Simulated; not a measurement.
Input and command of a calculation (plane waves; scalar-relativistic PAW potentials unless the input names others):

```yaml
crystal:
  lattice:
    - [-5.5007066959, 5.5007066959, 5.5007066959]
    - [5.5007066959, -5.5007066959, 5.5007066959]
    - [5.5007066959, 5.5007066959, -5.5007066959]
  atoms:
    - { symbol: Si, position: [0.2493670893, 0.2508426134, 0.2518306514] }
    - { symbol: Si, position: [0.7521592016, 0.7535513932, 0.2521961375] }
    - { symbol: Si, position: [0.7509080317, 0.2523042911, 0.7521120262] }
    - { symbol: Si, position: [0.2508528609, 0.7523128597, 0.7521213159] }
    - { symbol: Si, position: [0.4980311948, 0.7506022261, 0.749716719] }
    - { symbol: Si, position: [-0.002391729, 0.2500250666, 0.748900069] }
    - { symbol: Si, position: [-0.0015059277, 0.7504190872, 0.2493174314] }
    - { symbol: Si, position: [0.4980079852, 0.241402788, 0.2494981499] }
    - { symbol: Si, position: [0.2468225123, 0.2482384494, 0.4984500898] }
    - { symbol: Si, position: [0.7560441188, 0.7574841753, 0.5074485813] }
    - { symbol: Si, position: [0.7474253614, 0.24838664, -0.0017882549] }
    - { symbol: Si, position: [0.2469828178, 0.748851596, -0.0017624078] }
    - { symbol: Si, position: [0.2400208607, 0.499477771, 0.2493922561] }
    - { symbol: Si, position: [0.7490472104, -0.0001247987, 0.2492333973] }
    - { symbol: Si, position: [0.749213392, 0.4994290947, 0.749578106] }
    - { symbol: Si, position: [0.248641865, -0.0010433091, 0.7487385326] }
    - { symbol: Si, position: [0.4980210127, 0.7479990883, 0.5004815566] }
    - { symbol: Si, position: [-0.0020036725, 0.2464984684, 0.4993072366] }
    - { symbol: Si, position: [-0.001951536, 0.7465096214, -0.0006735954] }
    - { symbol: Si, position: [0.4980160486, 0.2452665797, -0.0018895215] }
    - { symbol: Si, position: [0.4980552225, 0.4994100428, 0.7392134647] }
    - { symbol: Si, position: [0.0040561216, 0.0053980689, 0.7521751178] }
    - { symbol: Si, position: [-0.0079445807, 0.4993572475, 0.2461532456] }
    - { symbol: Si, position: [0.498008744, -0.0065703414, 0.2461561327] }
    - { symbol: Si, position: [0.7466780846, 0.49947094, 0.5003966528] }
    - { symbol: Si, position: [0.2451853038, -0.0005773936, 0.4992115385] }
    - { symbol: Si, position: [0.2440353174, 0.4994769614, -0.0019546437] }
    - { symbol: Si, position: [0.7452206912, -0.0005169723, -0.0007232388] }
    - { symbol: Ge, position: [-0.0012266402, 0.4993788151, 0.5000723081] }
    - { symbol: Ge, position: [0.4980667103, 0.0001102594, 0.5000724965] }
    - { symbol: Ge, position: [0.4981335886, 0.4994141162, -0.010642647] }
    - { symbol: Ge, position: [-0.0026676168, -0.0013392876, -0.0006312444] }
    - { symbol: Li, position: [0.4979148001, 0.4993506844, 0.247369735] }
  host:
    lattice:
      - [5.5007066959, 0.0, 0.0]
      - [0.0, 5.5007066959, 0.0]
      - [0.0, 0.0, 5.5007066959]
    atoms:
      - { symbol: Si, position: [0.2528964932, 0.2528964932, 0.2528964932] }
      - { symbol: Si, position: [0.0, 0.5, 0.5] }
      - { symbol: Si, position: [0.5, 0.5, 0.0] }
      - { symbol: Si, position: [0.5, 0.0, 0.5] }
      - { symbol: Si, position: [0.7471035068, 0.2528964932, 0.7471035068] }
      - { symbol: Si, position: [0.7471035068, 0.7471035068, 0.2528964932] }
      - { symbol: Si, position: [0.2528964932, 0.7471035068, 0.7471035068] }
      - { symbol: Ge, position: [0.0, 0.0, 0.0] }
total_charge: -6
basis:
  ecutwfc: 420
  xc_grid: 2
kpoints:
  mp_grid: { grid: [3, 3, 3], shift: [0.0, 0.0, 0.0] }
hamiltonian:
  xc: pbe
scf:
  occupations: { method: gaussian, width: 0.02 }
  max_iter: 50
output:
  forces: true
  eigenvalues: true
```

```bash
dft run input.yaml --threads 4 --pin off --max-ram 10240MiB --backend cpu --events-out ev --progress --plain --runs-dir out
```

Abridged log:
```
Basis set: ecut = 420 eV, 12887 PW (Γ), exchange–correlation on 128×128×128 points (8 copies of the dense FFT grid, shifted against one another)
Bands: 122, of which v1, the nominal top of the filled ones, is band 89 counted from 1 (88 counted from 0)
Symmetry: 1 space group operations
k-points: 14 of 27 (time reversal used)
SCF iter   1: F=—  HF=-35155.384321 eV  |F-HF|=—  |Δ(HF+E_count)|=         —  Δρ=6.23e-2  dr2=4.01e1  ethr=1.77e-3  ⟨swp⟩=6.5  Hψ=8037  notcnv=0  defer=112
SCF iter   2: F=—  HF=-35143.014609 eV  |F-HF|=—  |Δ(HF+E_count)|=    1.24e1  Δρ=1.61e-2  dr2=3.11e0  ethr=1.77e-3  ⟨swp⟩=3.9  Hψ=4718  notcnv=0  defer=340
SCF iter   3: F=—  HF=-35141.352728 eV  |F-HF|=—  |Δ(HF+E_count)|=    1.66e0  Δρ=9.56e-3  dr2=6.08e-1  ethr=1.75e-3  ⟨swp⟩=2.6  Hψ=2806  notcnv=0  defer=336
SCF iter   4: F=—  HF=-35141.183603 eV  |F-HF|=—  |Δ(HF+E_count)|=   1.69e-1  Δρ=2.26e-3  dr2=5.15e-2  ethr=3.43e-4  ⟨swp⟩=3.7  Hψ=3275  notcnv=0  defer=336
SCF iter   5: F=—  HF=-35141.197146 eV  |F-HF|=—  |Δ(HF+E_count)|=   1.35e-2  Δρ=6.35e-4  dr2=3.70e-3  ethr=2.91e-5  ⟨swp⟩=3.4  Hψ=2843  notcnv=0  defer=70
automatic band count: iteration 5 solves 103 bands in place of 122: the levels show a gap, and the empty bands left out lie too high to hold charge; the band table lists the bands solved (type scf.n_extra_bands for more)
SCF iter   6: F=—  HF=-35141.197726 eV  |F-HF|=—  |Δ(HF+E_count)|=   5.79e-4  Δρ=1.76e-4  dr2=8.24e-4  ethr=2.09e-6  ⟨swp⟩=2.0  Hψ=2111  notcnv=0  defer=70
SCF iter   7: F=—  HF=-35141.197731 eV  |F-HF|=—  |Δ(HF+E_count)|=   5.14e-6  Δρ=7.13e-5  dr2=7.35e-5  ethr=4.66e-7  ⟨swp⟩=2.0  Hψ=2198  notcnv=0  defer=70
SCF iter   8: F=—  HF=-35141.197665 eV  |F-HF|=—  |Δ(HF+E_count)|=   6.60e-5  Δρ=2.33e-5  dr2=4.23e-6  ethr=4.15e-8  ⟨swp⟩=2.0  Hψ=2670  notcnv=0  defer=70
SCF iter   9: F=—  HF=-35141.197670 eV  |F-HF|=—  |Δ(HF+E_count)|=   5.76e-6  Δρ=8.00e-6  dr2=1.02e-6  ethr=2.39e-9  ⟨swp⟩=2.0  Hψ=2603  notcnv=0  defer=70
SCF iter  10: F=-35141.197670 eV  HF=-35141.197670 eV  |F-HF|=1.46e-8  |Δ(HF+E_count)|=   3.94e-7  Δρ=1.75e-6  dr2=1.49e-8  ethr=5.65e-11  ⟨swp⟩=13.1  Hψ=7688  notcnv=0
SCF 1 converged in 10 iterations: F = -35141.197670 eV  dr2 = 1.49e-8
SCF converged after 10 iterations
Free energy (F): -35141.197670 eV
Harris-Foulkes:  -35141.197670 eV  (|F-HF|=1.46e-8)
Internal energy: -35141.195214 eV  (E = F + TS)
E sigma→0 (E₀):  -35141.196442 eV
Entropy (-TS):   -0.002456 eV (-0.074 meV/atom)
Fermi energy:    7.793768 eV
--- Forces (eV/Å), atoms counted from 1 ---
  atom   1  Si     0.16153447     0.16383177     0.26782448
  atom   2  Si     0.17795647     0.17712636     0.04672455
  atom   3  Si     0.14925313     0.14773834     0.15981533
  atom   4  Si     0.14540075     0.15116478     0.16066666
  atom   5  Si     0.02097477    -0.01273373     0.01229580
  atom   6  Si     0.02309063    -0.01312221     0.02205460
  atom   7  Si     0.02423344    -0.02201851     0.01334291
  atom   8  Si    -0.08908349     0.04867372    -0.04871331
  atom   9  Si    -0.00975678    -0.01020131    -0.02054588
  atom  10  Si     0.04912459     0.05025296     0.08813484
  atom  11  Si    -0.01374167    -0.02186550    -0.02381486
  atom  12  Si    -0.02271301    -0.01360658    -0.02353079
  atom  13  Si     0.04949329    -0.08883071    -0.05109609
  atom  14  Si    -0.02087142     0.02585831     0.01320759
  atom  15  Si    -0.01035745     0.02318654     0.01168305
  atom  16  Si    -0.00890189     0.02453946     0.02051467
  atom  17  Si    -0.26606332     0.16283545    -0.16229368
  atom  18  Si    -0.16111784     0.14714686    -0.14628172
  atom  19  Si    -0.16084943     0.14385542    -0.14820847
  atom  20  Si    -0.04700196     0.17656032    -0.17734507
  atom  21  Si    -0.19535595    -0.19650217     0.19422380
  atom  22  Si    -0.15260915    -0.15273356     0.14137774
  atom  23  Si    -0.15045164    -0.14182011     0.15289330
  atom  24  Si    -0.14107008    -0.15105159     0.15300555
  atom  25  Si     0.16309016    -0.26592398    -0.16450461
  atom  26  Si     0.14768982    -0.15983054    -0.14711330
  atom  27  Si     0.17874433    -0.04647805    -0.18042013
  atom  28  Si     0.14615972    -0.16076251    -0.15044209
  atom  29  Ge     0.02088018     0.01132601    -0.02146413
  atom  30  Ge     0.01214023     0.02041295    -0.02134419
  atom  31  Ge    -0.07509803    -0.07484770     0.07402323
  atom  32  Ge     0.02031910     0.02103566    -0.01150148
  atom  33  Li     0.03495516     0.03678004    -0.03316641
```

Problem. What should be changed?

Solution. The fault is a charge that the system can't hold (total_charge: 1 → -6, the first being the value of the sound run). Setting it back cures it. The run converged all the same, with a total energy on another zero, largest force 0.353 eV/Å, no gap on the mesh, so convergence alone doesn't show that an input is right. A reference run on usual settings, whose relaxation ended at this geometry, converged, and the end of its own relaxation has largest force 0.004 eV/Å, gap on the mesh 0.39 eV.

The run took 14 s on 4 threads of AMD EPYC 9R45 96-Core Processor (Zen 5) (shared host), peak memory 2.2 GiB.